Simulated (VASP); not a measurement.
# MgSe (Fm-3m) in VASP: further runs

Runs on MgSe. Level: PBE. Tasks: relaxation of cell and atoms.

Everything below comes from runs of VASP 6.6.1. Logs are shortened: lines on timing, memory, paths and dates and some standing lists are left out, and cuts for length are marked.

## 1. Starting point

It takes space group Fm-3m (No. 225, cubic). The conventional cell has a = 5.451 Å, b = 5.451 Å, c = 5.451 Å, α = 90.00°, β = 90.00°, γ = 90.00°. Mg (site symmetry m-3m) is surrounded by 6 Se at 2.73 Å. Around Se (site symmetry m-3m) lie 6 Mg at 2.73 Å.

## 2. Relaxation of cell and atoms, PBE

INCAR

```
PREC = Accurate
ENCUT = 520
EDIFF = 1E-6
ISMEAR = 0
SIGMA = 0.1
LREAL = F
LASPH = T
NELM = 120
ALGO = Normal
ISIF = 3
LWAVE = F
LCHARG = F
GGA = PE
IBRION = 2
NSW = 90
EDIFFG = -0.01
```

KPOINTS

```
regular mesh
0
Gamma
  8 8 8
```

POSCAR

```
MgSe
1.0
    0.0000000000      2.7255000000      2.7255000000
    2.7255000000      0.0000000000      2.7255000000
    2.7255000000      2.7255000000      0.0000000000
Mg Se
1 1
Direct
    0.0000000000      0.0000000000      0.0000000000
    0.5000000000      0.5000000000      0.5000000000
```

Potentials or basis: VASP PAW PBE potentials, release 64 (Mg, Se).

On the command line:

```
$ cat potpaw_PBE.64/Mg/POTCAR potpaw_PBE.64/Se/POTCAR > POTCAR
$ mpirun -np 1 vasp_std > vasp.out
```

OUTCAR:

```text
PREC = Accurate
   ENCUT = 520
   EDIFF = 1E-6
   ISMEAR = 0
   LREAL = F
   LASPH = T
   NELM = 120
   ISIF = 3
   GGA = PE
   IBRION = 2
   NSW = 90
   EDIFFG = -0.01

 ion  position               nearest neighbor table
   1  0.000  0.000  0.000-   2 2.73   2 2.73   2 2.73   2 2.73   2 2.73   2 2.73
   2  0.500  0.500  0.500-   1 2.73   1 2.73   1 2.73   1 2.73   1 2.73   1 2.73

  LATTYP: Found a face centered cubic cell.
 ALAT       =     5.4510000000

  Lattice vectors:

 A1 = (   0.0000000000,   2.7255000000,   2.7255000000)
 A2 = (   2.7255000000,   0.0000000000,   2.7255000000)
 A3 = (   2.7255000000,   2.7255000000,   0.0000000000)

Analysis of symmetry for initial positions (statically):
=====================================================================
 Subroutine PRICEL returns:
 Original cell was already a primitive cell.

 Routine SETGRP: Setting up the symmetry group for a
 face centered cubic supercell.

 Subroutine GETGRP returns: Found 48 space group operations
 (whereof 48 operations were pure point group operations)
 out of a pool of 48 trial point group operations.

The static configuration has the point symmetry O_h .

Analysis of symmetry for dynamics (positions and initial velocities):
=====================================================================
 Subroutine PRICEL returns:
 Original cell was already a primitive cell.

 Routine SETGRP: Setting up the symmetry group for a
 face centered cubic supercell.

 Subroutine GETGRP returns: Found 48 space group operations
 (whereof 48 operations were pure point group operations)
 out of a pool of 48 trial point group operations.

The dynamic configuration has the point symmetry O_h .

 Subroutine INISYM returns: Found 48 space group operations
 (whereof 48 operations are pure point group operations),
 and found     1 'primitive' translations

----------------------------------------------------------------------------------------

                                     Primitive cell

  volume of cell :      40.4919

  direct lattice vectors                    reciprocal lattice vectors
     0.000000000  2.725500000  2.725500000    -0.183452578  0.183452578  0.183452578
     2.725500000  0.000000000  2.725500000     0.183452578 -0.183452578  0.183452578
     2.725500000  2.725500000  0.000000000     0.183452578  0.183452578 -0.183452578

  length of vectors
     3.854439064  3.854439064  3.854439064     0.317749185  0.317749185  0.317749185

  position of ions in fractional coordinates (direct lattice)
     0.000000000  0.000000000  0.000000000
     0.500000000  0.500000000  0.500000000

  ion indices of the primitive-cell ions
   primitive index   ion index
                 1           1
                 2           2

----------------------------------------------------------------------------------------

 KPOINTS: regular mesh

Automatic generation of k-mesh.
 Grid dimensions read from file:
 generate k-points for:    8    8    8

 Generating k-lattice:

  Cartesian coordinates                     Fractional coordinates (reciprocal lattice)
    -0.022931572  0.022931572  0.022931572     0.125000000  0.000000000  0.000000000
     0.022931572 -0.022931572  0.022931572     0.000000000  0.125000000  0.000000000
     0.022931572  0.022931572 -0.022931572     0.000000000  0.000000000  0.125000000

  Length of vectors
     0.039718648  0.039718648  0.039718648

  Shift w.r.t. Gamma in fractional coordinates (k-lattice)
     0.000000000  0.000000000  0.000000000

 Subroutine IBZKPT returns following result:
 ===========================================

 Found     29 irreducible k-points:

 Following reciprocal coordinates:
            Coordinates               Weight
  0.000000  0.000000  0.000000      1.000000
  0.125000  0.000000  0.000000      8.000000
  0.250000  0.000000  0.000000      8.000000
  0.375000  0.000000  0.000000      8.000000
  0.500000  0.000000  0.000000      4.000000
  0.125000  0.125000  0.000000      6.000000
[... 16 lines left out ...]
  0.500000  0.250000  0.125000     48.000000
 -0.375000  0.250000  0.125000     24.000000
 [... further k-points ...]
   k-points           NKPTS =     29   k-points in BZ     NKDIM =     29   number of bands    NBANDS=      8
   number of dos      NEDOS =    301   number of ions     NIONS =      2
   total plane-waves  NPLWV =  27000
   dimension x,y,z NGX =    30 NGY =   30 NGZ =   30
   dimension x,y,z NGXF=    60 NGYF=   60 NGZF=   60
   ions per type =               1   1
   NGX,Y,Z   is equivalent  to a cutoff of  12.94, 12.94, 12.94 a.u.
   NGXF,Y,Z  is equivalent  to a cutoff of  25.88, 25.88, 25.88 a.u.
 SYSTEM =  unknown system
   PREC   = accura    normal or accurate (medium, high low for compatibility)
   ISTART =      0    job   : 0-new  1-cont  2-samecut
   ICHARG =      2    charge: 1-file 2-atom 10-const
   ISPIN  =      1    spin polarized calculation?
   LNONCOLLINEAR =      F non collinear calculations
   LSORBIT =      F    spin-orbit coupling
   LASPH  =      T    aspherical Exc in radial PAW
   ENCUT  =  520.0 eV  38.22 Ry    6.18 a.u.   7.17  7.17  7.17*2*pi/ulx,y,z
   NELM   =    120;   NELMIN=  2; NELMDL= -5     # of ELM steps
   EDIFF  = 0.1E-05   stopping-criterion for ELM
   LREAL  =      F    real-space projection
   EDIFFG = -.1E-01   stopping-criterion for IOM
   NSW    =     90    number of steps for IOM
   IBRION =      2    ionic relax: 0-MD 1-quasi-New 2-CG
   NFREE  =      1    steps in history (QN), initial steepest desc. (CG)
   ISIF   =      3    stress and relaxation
   ISYM   =      2    0-nonsym 1-usesym 2-fastsym
   POTIM  = 0.5000    time-step for ionic-motion
   TEBEG  =    0.0;   TEEND  =   0.0 temperature during run
   PSTRESS=    0.0 pullay stress
   NELECT =       8.0000    total number of electrons
   NUPDOWN=      -1.0000    fix difference up-down
   EMIN   =  10.00;   EMAX   =-10.00  energy-range for DOS
   EFERMI =   0.00;   METHOD = LEGACY
   ISMEAR =     0;   SIGMA  =   0.10  broadening in eV -4-tet -1-fermi 0-gaus
   EFERMI_NEDOS =   21; number of points for ismear=-14 and -15
   IALGO  =     38    algorithm
   IMIX   =      4    mixing-type and parameters
     AMIX     =   0.40;   BMIX     =  1.00
     AMIX_MAG =   1.60;   BMIX_MAG =  1.00
  volume/ion in A,a.u.               =      20.25       136.63
  Fermi-wavevector in a.u.,A,eV,Ry     =   0.953488  1.801831 12.369596  0.909140
  Thomas-Fermi vector in A             =   2.082148
   LORBIT       =      0    0 simple, 1 ext, 2 COOP (PROOUT), +10 PAW based schemes
   GGA     = PE    functional components
   LHFCALC =     F    Hartree Fock is set to
   AEXX    =    0.0000 exact exchange contribution
   IVDW    =     0    specifies the selected vdW correction
   LEPSILON=     F    determine dielectric tensor
   LRPA    =     F    only Hartree local field effects (RPA)
 conjugate gradient relaxation of ions
 non-spin polarized calculation
 Gauss-broadening in eV      SIGMA  =   0.10
  energy-cutoff  :      520.00
  volume of cell :       40.49
 maximum number of plane-waves:      1106
 NGX is ok and might be reduce to    30
   NGX = 15   NGY = 15   NGZ = 15

--------------------------------------- Ionic step        1  -------------------------------------------

 number of electron       8.0000001 magnetization

 Free energy of the ion-electron system (eV)
  ---------------------------------------------------
  ext. energy  EPLUGINS =         0.00000000
  ---------------------------------------------------
  free energy    TOTEN  =        -7.48343220 eV

  energy without entropy =       -7.48343220  energy(sigma->0) =       -7.48343220

------------------------ aborting loop because EDIFF is reached ----------------------------------------

  FORCE on cell =-STRESS in cart. coord.  units (eV):
  Direction    XX          YY          ZZ          XY          YZ          ZX
  --------------------------------------------------------------------------------------
  -------------------------------------------------------------------------------------
  Total        0.4830199      0.4830199      0.4830199      0.0000000      0.0000000      0.0000000
  in kB       19.1120390     19.1120390     19.1120390      0.0000000      0.0000000      0.0000000
  external PRESSURE =      19.1120390 kB  Pullay stress =       0.0000000 kB
[... 57 lines left out ...]
  energy  without entropy=       -7.4901520317  energy(sigma->0) =       -7.49015203

--------------------------------------- Ionic step        3  -------------------------------------------

 number of electron       7.9999999 magnetization

 Free energy of the ion-electron system (eV)
  ---------------------------------------------------
  ext. energy  EPLUGINS =         0.00000000
  ---------------------------------------------------
  free energy    TOTEN  =        -7.49039197 eV

  energy without entropy =       -7.49039197  energy(sigma->0) =       -7.49039197

 E-fermi :   3.4578     XC(G=0):  -9.3723

 val. band max:        2.9859203021   @ k =   0.0000   0.0000   0.0000
 cond. band min:       4.7385989302   @ k =   0.5000   0.5000   0.0000
 fundamental gap:      1.7526786282
 Fermi energy:         3.4577818941

 k-point     1 :       0.0000    0.0000    0.0000
  band No.  band energies     occupation
      1      -9.7994      2.00000
      2       2.9859      2.00000
      3       2.9859      2.00000
      4       2.9859      2.00000
      5       5.3911      0.00000
      6      10.4066      0.00000
      7      10.4066      0.00000
      8      10.4066      0.00000
[... 243 lines left out ...]
 k-point    24 :      -0.3750    0.2500    0.1250
  band No.  band energies     occupation
      1      -8.5871      2.00000
      2      -1.3010      2.00000
      3       0.8482      2.00000
      4       1.8249      2.00000
      5       7.6558      0.00000
      6       8.3485      0.00000
      7      10.6446      0.00000
      8      11.9183      0.00000

 [... further k-points ...]
[... 5 lines left out ...]
  --------------------------------------------------------------------------------------
  -------------------------------------------------------------------------------------
  Total       -0.0015822     -0.0015822     -0.0015822      0.0000000      0.0000000     -0.0000000
  in kB       -0.0608082     -0.0608082     -0.0608082      0.0000000      0.0000000     -0.0000000
  external PRESSURE =      -0.0608082 kB  Pullay stress =       0.0000000 kB
[... 17 lines left out ...]
  FREE ENERGIE OF THE ION-ELECTRON SYSTEM (eV)
  ---------------------------------------------------
  free  energy   TOTEN  =        -7.4903919688 eV

  energy  without entropy=       -7.4903919688  energy(sigma->0) =       -7.49039197

 reached required accuracy - stopping structural energy minimisation
```

Wall time 24 s (1 thread of Intel Xeon Platinum 8488C (Sapphire Rapids), shared host); peak memory 0.17 GiB.

Results:

```
Free energy                            : -7.4904 eV
Relaxed volume                         : 20.84 Å³/atom
Relaxed cell                           : a = 3.892 Å, b = 3.892 Å, c = 3.892 Å, α = 60.00°, β = 60.00°, γ = 60.00°
Space group after relaxing (to 0.05 Å) : Fm-3m (No. 225)
Energy gained by relaxing              : 3.5 meV/atom
Ionic steps                            : 3
Pressure after relaxing                : 0.0 GPa
Band gap on the k mesh                 : 1.75 eV, indirect (least direct gap 2.41 eV)
```

Step by step:
| step | energy change (eV) | largest force (eV/Å) | pressure (GPa) | volume (Å³) |
| --- | --- | --- | --- | --- |
| 1 | 0.0000 | 0.0000 | 1.91 | 40.49 |
| 2 | -0.0067 | 0.0000 | -0.34 | 41.92 |
| 3 | -0.0070 | 0.0000 | -0.01 | 41.69 |

Final structure:
```
Mg Se
1.0
     0.00000    2.75208    2.75208
     2.75208    0.00000    2.75208
     2.75208    2.75208    0.00000
Mg Se
1 1
Direct
  0.00000 0.00000 0.00000
  0.50000 0.50000 0.50000
```

Levels at points of the mesh, in eV from the valence-band top:
| k point | band 2 | band 3 | band 4 | band 5 | band 6 | band 7 |
| --- | --- | --- | --- | --- | --- | --- |
| (0.00, 0.00, 0.00) | 0.00 | 0.00 | 0.00 | 2.41 | 7.42 | 7.42 |
| (0.50, 0.00, 0.00) | -4.79 | -0.55 | -0.55 | 3.79 | 6.06 | 6.06 |
| (0.50, 0.50, 0.00) | -4.11 | -1.72 | -1.72 | 1.75 | 4.04 | 11.47 |

A k mesh can miss the band edges. A hybrid or GW would open this gap; PBE tends to underestimate it.

## 3. Relaxation of cell and atoms, PBE

This run uses another cell than the first one, of 20.84 Å³/atom, 1.030 times its volume.

INCAR

```
PREC = Accurate
ENCUT = 520
EDIFF = 1E-7
ISMEAR = 0
SIGMA = 0.1
LREAL = F
LASPH = T
NELM = 120
ALGO = Normal
ISIF = 3
LWAVE = F
LCHARG = F
GGA = PE
IBRION = 2
NSW = 60
EDIFFG = -0.005
POTIM = 0.3
```

KPOINTS is that of step 2.

POSCAR

```
MgSe                                    
1.0
    0.0000000000      2.7520764191      2.7520764191
    2.7520764191     -0.0000000000      2.7520764191
    2.7520764191      2.7520764191      0.0000000000
  Mg              Se            
     1     1
Direct
     0.0000000000000000    0.0000000000000000    0.0000000000000000
     0.5000000000000000    0.5000000000000000    0.5000000000000000
```

Potentials or basis: VASP PAW PBE potentials, release 64 (Mg, Se).

On the command line:

```
$ cat potpaw_PBE.64/Mg/POTCAR potpaw_PBE.64/Se/POTCAR > POTCAR
$ mpirun -np 1 vasp_std > vasp.out
```

It took 14 s on 1 thread of Intel Xeon Platinum 8488C (Sapphire Rapids), shared host; peak memory 0.16 GiB.

Results (log left out):

| Quantity | Value |
| --- | --- |
| Free energy | -7.4904 eV |
| Pressure after relaxing | 0.0 GPa |
| Band gap on the k mesh | 1.75 eV, indirect (least direct gap 2.40 eV) |

Final structure:
```yaml
crystal:
  lattice:
    - [0.00000, 2.75208, 2.75208]
    - [2.75208, 0.00000, 2.75208]
    - [2.75208, 2.75208, 0.00000]
  atoms:
    - { symbol: Mg, position: [0.00000, 0.00000, 0.00000] }
    - { symbol: Se, position: [0.50000, 0.50000, 0.50000] }
```

Levels at points of the mesh, in eV from the valence-band top:
```tsv
k point	band 2	band 3	band 4	band 5	band 6	band 7
(0.00, 0.00, 0.00)	0.00	0.00	0.00	2.40	7.42	7.42
(0.50, 0.00, 0.00)	-4.79	-0.55	-0.55	3.79	6.06	6.06
(0.50, 0.50, 0.00)	-4.11	-1.72	-1.72	1.75	4.04	11.47
```

Caveat: the relaxation stopped at its first step, so nothing moved. PBE gaps usually lie below the measured ones, often by a third to a half.
